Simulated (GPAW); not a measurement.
ZrC:

```
CELL_PARAMETERS angstrom
3.39148 0.00000 0.00000
-1.69574 2.93710 0.00000
0.00000 0.00000 5.29005
ATOMIC_POSITIONS crystal
Zr 0.66667 0.33333 0.75000
Zr 0.33333 0.66667 0.25000
C 0.00000 0.00000 0.50000
C 0.00000 0.00000 0.00000
```

The cell comes from a database or a generator and needn't be the stable form of this composition.

* Program: GPAW 26.7.0
* Task: relaxation of cell and atoms
* Functional: PBEsol
* Dispersion: D3(BJ)+ATM
* Potentials or basis: PAW data sets generated in the run's folder for this functional
* Cutoff: 800 eV
* Basis: pw
* k mesh: 6 × 6 × 4
* Occupations: fermi-dirac, width 0.05 eV
* Spin: no spin polarisation

At the start: pressure -12.7 GPa; volume 13.17 Å³/atom.

Problem. Where does the relaxation end?

Solution. Over 7 steps the energy falls by 31.4 meV/atom and the volume is 12.44 Å³/atom (-5.6 %); space group P6_3/mmc (No. 194, to 0.05 Å).

The path:
| step | energy change (eV) | largest force (eV/Å) | pressure (GPa) | volume (Å³) |
| --- | --- | --- | --- | --- |
| 1 | 0.0000 | 0.0000 | -12.73 | 52.69 |
| 2 | -0.0426 | 0.0000 | -10.53 | 52.11 |
| 3 | -0.1235 | 0.0000 | 0.84 | 49.53 |
| 4 | -0.1242 | 0.0000 | 0.06 | 49.69 |
| 5 | -0.1245 | 0.0000 | -0.06 | 49.71 |
| 6 | -0.1256 | 0.0000 | -0.41 | 49.79 |
| 7 | -0.1257 | 0.0000 | -0.22 | 49.75 |

Final structure:
```
CELL_PARAMETERS angstrom
3.31291 0.00000 0.00000
-1.65646 2.86907 0.00000
0.00000 0.00000 5.23383
ATOMIC_POSITIONS crystal
Zr 0.66667 0.33333 0.75000
Zr 0.33333 0.66667 0.25000
C 0.00000 0.00000 0.50000
C 0.00000 0.00000 0.00000
```

Caveat: the real-space grid changes only in steps as the cell moves; pairwise dispersion overbinds metals, which lowers pressure and volume.

Timing: the GPAW run behind this (4 atoms in its input) took 2.1 min (wall time) on one thread of Intel Xeon 6975P-C (Granite Rapids). The host was shared, so the time is rough.
